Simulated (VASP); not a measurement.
# Mg2SnO4 (Imma) in VASP: further runs, part 2 of 3

VASP 6.6.1. Earlier steps stand in the parts before.

## 4. Single point, PBE

This run uses another cell than the first one, of 11.95 Å³/atom, 1.034 times its volume.

File INCAR:

```
SYSTEM = Mg2SnO4
PREC     = Accurate       ! precision mode
ENCUT    = 520            ! plane-wave cutoff, eV
EDIFF    = 1E-7           ! SCF threshold, eV
ISMEAR   = 0              ! smearing method
SIGMA    = 0.02           ! smearing width, eV
LREAL    = .False.        ! projectors in reciprocal space
LASPH    = .True.         ! aspherical terms in the spheres
NELM     = 80             ! most SCF steps
ALGO     = Normal         ! electronic algorithm
ISIF     = 2              ! what is computed and relaxed
LWAVE    = .False.        ! write WAVECAR
LCHARG   = .True.         ! write CHGCAR
GGA      = PE             ! functional
LELF     = .True.         ! ELF
LVHAR    = .True.       
NBANDS   = 55             ! bands
```

File KPOINTS:

```
Automatic mesh
0
Gamma
  6 6 6
  0 0 0
```

File POSCAR:

```
Mg2SnO4
1.0
   -3.0588558775      3.1453085273      4.3485369950
    3.0588558775     -3.1453085273      4.3485369950
    3.0588558775      3.1453085273     -4.3485369950
Mg Sn O
4 2 8
Direct
    0.1118424445      0.8618424445      0.2500000000
    0.8881575555      0.1381575555      0.7500000000
    0.5000000000      0.0000000000      0.0000000000
    0.5000000000      0.5000000000      0.5000000000
    0.0000000000      0.5000000000      0.5000000000
    0.5000000000      0.5000000000      0.0000000000
    0.7463825029      0.2619840524      0.0156015495
    0.7459960469      0.2642961480      0.4816998989
    0.7463825029      0.7307809534      0.4843984505
    0.2825962492      0.2642961480      0.0183001011
    0.7174037508      0.7357038520      0.9816998989
    0.2540039531      0.7357038520      0.5183001011
    0.2536174971      0.2692190466      0.5156015495
    0.2536174971      0.7380159476      0.9843984505
```

Potentials or basis: VASP PAW PBE potentials, release 64 (Mg, Sn_d, O).

Launch:

```bash
cat potpaw_PBE.64/Mg/POTCAR potpaw_PBE.64/Sn_d/POTCAR potpaw_PBE.64/O/POTCAR > POTCAR
mpirun -np 1 vasp_std > vasp.out
```

OUTCAR:

```text
SYSTEM = Mg2SnO4
   PREC = Accurate
   ENCUT = 520
   EDIFF = 1E-7
   ISMEAR = 0
   LREAL = .False.
   LASPH = .True.
   NELM = 80
   ISIF = 2
   GGA = PE

 ion  position               nearest neighbor table
   1  0.112  0.862  0.250-  12 2.01  11 2.01  14 2.04  13 2.04   5 3.52   6 3.52   2 3.63   2 3.63
                             4 3.63   3 3.63   4 3.63   3 3.63   5 3.64   6 3.64   6 3.64   5 3.64
   2  0.888  0.138  0.750-   8 2.01  10 2.01   7 2.04   9 2.04   5 3.52   6 3.52   1 3.63   1 3.63
                             4 3.63   4 3.63   3 3.63   3 3.63   5 3.64   6 3.64   5 3.64   6 3.64
   3  0.500  0.000  0.000-  10 2.12  11 2.12   8 2.12  12 2.12   7 2.14  14 2.14   4 3.06   4 3.06
                             6 3.09   6 3.09   5 3.09   5 3.09   1 3.63   2 3.63   2 3.63   1 3.63
   4  0.500  0.500  0.500-   8 2.12  12 2.12  11 2.12  10 2.12   9 2.14  13 2.14   3 3.06   3 3.06
                             6 3.09   6 3.09   5 3.09   5 3.09   1 3.63   1 3.63   2 3.63   2 3.63
   5  0.000  0.500  0.500-   8 2.05  12 2.05   9 2.13  13 2.13   7 2.13  14 2.13   3 3.09   4 3.09
                             4 3.09   3 3.09   6 3.15   6 3.15   1 3.52   2 3.52   1 3.64   1 3.64
   6  0.500  0.500  0.000-  10 2.05  11 2.05   7 2.13  14 2.13  13 2.13   9 2.13   3 3.09   4 3.09
                             4 3.09   3 3.09   5 3.15   5 3.15   2 3.52   1 3.52   1 3.64   1 3.64
   7  0.746  0.262  0.016-   2 2.04   6 2.13   5 2.13   3 2.14
   8  0.746  0.264  0.482-   2 2.01   5 2.05   3 2.12   4 2.12
   9  0.746  0.731  0.484-   2 2.04   5 2.13   6 2.13   4 2.14
  10  0.283  0.264  0.018-   2 2.01   6 2.05   3 2.12   4 2.12
  11  0.717  0.736  0.982-   1 2.01   6 2.05   3 2.12   4 2.12
  12  0.254  0.736  0.518-   1 2.01   5 2.05   3 2.12   4 2.12
  13  0.254  0.269  0.516-   1 2.04   5 2.13   6 2.13   4 2.14
  14  0.254  0.738  0.984-   1 2.04   6 2.13   5 2.13   3 2.14

  LATTYP: Found a body centered orthorhombic cell.
 ALAT       =     6.1177117550
 B/A-ratio  =     1.0282630674
 C/A-ratio  =     1.4216220604

  Lattice vectors:

 A1 = (  -3.0588558775,   3.1453085273,   4.3485369950)
 A2 = (   3.0588558775,  -3.1453085273,   4.3485369950)
 A3 = (   3.0588558775,   3.1453085273,  -4.3485369950)

Analysis of symmetry for initial positions (statically):
=====================================================================
 Subroutine PRICEL returns:
[... 195 lines left out ...]
  free energy    TOTEN  =       -85.27478626 eV

  energy without entropy =      -85.27478626  energy(sigma->0) =      -85.27478626

 E-fermi :   3.3206     XC(G=0): -10.3704

 val. band max:        3.1695163085   @ k =   0.0000   0.0000   0.0000
 cond. band min:       5.7324391910   @ k =   0.0000   0.0000   0.0000
 fundamental gap:      2.5629228825
 Fermi energy:         3.3205820866

 k-point     1 :       0.0000    0.0000    0.0000
  band No.  band energies     occupation
      1     -17.0985      2.00000
      2     -16.9521      2.00000
      3     -16.6526      2.00000
      4     -16.4765      2.00000
      5     -16.4074      2.00000
      6     -16.3373      2.00000
[... 1357 lines left out ...]
     53      13.7979      0.00000
     54      13.8104      0.00000

 [... further k-points ...]

 [bands above 54 left out]

------------------------ aborting loop because EDIFF is reached ----------------------------------------

  FORCE on cell =-STRESS in cart. coord.  units (eV):
  Direction    XX          YY          ZZ          XY          YZ          ZX
  --------------------------------------------------------------------------------------
  -------------------------------------------------------------------------------------
  Total       -0.0832940     -0.0258590      0.0181714      0.0000000      0.0000000      0.0000000
  in kB       -0.7974416     -0.2475692      0.1739695      0.0000000      0.0000000      0.0000000
  external PRESSURE =      -0.2903471 kB  Pullay stress =       0.0000000 kB

 VOLUME and BASIS-vectors are now :
 -----------------------------------------------------------------------------
  energy-cutoff  :      520.00
  volume of cell :      167.35
      direct lattice vectors                 reciprocal lattice vectors
    -3.058855878  3.145308527  4.348536995     0.000000000  0.158966917  0.114981200
     3.058855878 -3.145308527  4.348536995     0.163459810  0.000000000  0.114981200
     3.058855878  3.145308527 -4.348536995     0.163459810  0.158966917  0.000000000

 POSITION                                       TOTAL-FORCE (eV/Angst)
 -----------------------------------------------------------------------------------
      3.05886     -1.57265      3.14697         0.000000      0.000000      0.010963
     -0.00000      4.71796      1.20157         0.000000      0.000000     -0.010963
     -1.52943      1.57265      2.17427         0.000000      0.000000     -0.000000
      1.52943      1.57265      2.17427         0.000000      0.000000     -0.000000
      3.05886      0.00000      0.00000         0.000000      0.000000     -0.000000
      0.00000      0.00000      4.34854         0.000000      0.000000     -0.000000
     -1.43398      1.57265      4.31708        -0.072424      0.000000     -0.006252
     -0.00000      3.03019      2.29860         0.000000     -0.012099     -0.063348
      1.43398      1.57265      4.31708         0.072424      0.000000     -0.006252
     -0.00000      0.11512      2.29860        -0.000000      0.012099     -0.063348
      3.05886      3.03019      2.04993         0.000000     -0.012099      0.063348
      3.05886      0.11512      2.04993         0.000000      0.012099      0.063348
      1.62487      1.57265      0.03146        -0.072424     -0.000000      0.006252
      4.49284      1.57265      0.03146         0.072424     -0.000000      0.006252
 -----------------------------------------------------------------------------------
    total drift:                               -0.000000     -0.000000      0.000000

  FREE ENERGIE OF THE ION-ELECTRON SYSTEM (eV)
  ---------------------------------------------------
  free  energy   TOTEN  =       -85.2747862583 eV

  energy  without entropy=      -85.2747862583  energy(sigma->0) =      -85.27478626
```

stdout:

```text
POSCAR found type information on POSCAR MgSnO
 POSCAR found :  3 types and      14 ions
 scaLAPACK will be used
 LDA part: xc-table for (Slater+PW92), standard interpolation
 POSCAR, INCAR and KPOINTS ok, starting setup
 FFT: planning ... GRIDC
 FFT: planning ... GRID_SOFT
 FFT: planning ... GRID
 WAVECAR not read
 entering main loop
```

Wall time 10 min (1 thread of Intel Xeon Platinum 8488C (Sapphire Rapids), shared host); peak memory 0.53 GiB.

What came out:

| Item | Value |
| --- | --- |
| Free energy | -85.2748 eV |
| Pressure | 0.0 GPa |
| Largest force | 0.073 eV/Å |
| Band gap on the k mesh | 2.56 eV, direct |

Forces in eV/Å, atoms in the order of the input:
```
Mg   0.000  0.000  0.011
Mg   0.000  0.000 -0.011
Mg   0.000  0.000  0.000
Mg   0.000  0.000  0.000
Sn   0.000  0.000  0.000
Sn   0.000  0.000  0.000
O   -0.072  0.000 -0.006
O    0.000 -0.012 -0.063
O    0.072  0.000 -0.006
O    0.000  0.012 -0.063
O    0.000 -0.012  0.063
O    0.000  0.012  0.063
O   -0.072  0.000  0.006
O    0.072  0.000  0.006
```

Levels at points of the mesh, in eV from the valence-band top:
| k point | band 39 | band 40 | band 41 | band 42 | band 43 | band 44 | band 45 | band 46 |
| --- | --- | --- | --- | --- | --- | --- | --- | --- |
| (0.00, 0.00, 0.00) | -0.35 | -0.14 | -0.05 | 0.00 | 2.56 | 4.89 | 6.50 | 6.97 |
| (0.50, 0.00, 0.00) | -0.40 | -0.29 | -0.03 | -0.01 | 4.91 | 5.09 | 6.98 | 7.18 |
| (0.00, 0.50, 0.00) | -0.50 | -0.41 | -0.30 | -0.26 | 4.45 | 5.82 | 5.90 | 7.79 |
| (0.50, 0.50, 0.00) | -0.49 | -0.49 | -0.31 | -0.31 | 5.29 | 5.29 | 7.72 | 7.72 |
| (0.50, 0.50, 0.50) | -0.55 | -0.47 | -0.07 | -0.04 | 4.92 | 6.21 | 6.99 | 7.51 |

Caveat: spin-orbit coupling is left out, which moves the levels of the heavy elements. As with any semilocal functional, this PBE gap is likely too small.

(Continued in part 3 of 3.)
